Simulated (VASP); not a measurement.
Input of a VASP 6.6.1 run:

INCAR

```
PREC = Accurate
ENCUT = 520
EDIFF = 1E-6
ISMEAR = 0
SIGMA = 0.1
LREAL = F
LASPH = T
NELM = 100
ALGO = Normal
ISIF = 2
LWAVE = F
LCHARG = F
GGA = PS
NBANDS = 31
```

Contents of KPOINTS:

```
regular mesh
0
Gamma
  4 4 4
```

File POSCAR:

```
BaTe2
1.0
   -3.6328757505      3.6328757505      4.5416217495
    3.6328757505     -3.6328757505      4.5416217495
    3.6328757505      3.6328757505     -4.5416217495
Ba Te
2 4
Direct
    0.7500000000      0.7500000000      0.0000000000
    0.2500000000      0.2500000000      0.0000000000
    0.3639354900      0.8639354900      0.2278709800
    0.8639354900      0.6360645100      0.5000000000
    0.6360645100      0.1360645100      0.7721290200
    0.1360645100      0.3639354900      0.5000000000
```

Potentials or basis: VASP PAW PBE potentials, release 64 (Ba_sv, Te).

Launch:

```bash
$ cat potpaw_PBE.64/Ba_sv/POTCAR potpaw_PBE.64/Te/POTCAR > POTCAR
$ mpirun -np 1 vasp_std > vasp.out
```

Q: What does it give for the largest force?

A: 0.145 eV/Å.

Q: What does it give for the band gap on the k mesh?

A: 0.35 eV, indirect (least direct gap 1.14 eV).

Q: Estimate the pressure.

A: -1.6 GPa.

Stress tensor (GPa, compression positive):
```
-1.74  0.00  0.00
 0.00 -1.74  0.00
 0.00  0.00 -1.47
```

Caveat: the PAW data sets were made with another functional, which shifts forces and pressure a little; spin-orbit coupling is left out, which moves the levels of the heavy elements. A k mesh can miss the band edges.

Time and hardware: the PBEsol single point behind this (6 atoms in its input) took 92 s of wall time on one MPI rank of Intel Xeon 6975P-C (Granite Rapids). The host was shared, so the time is rough.
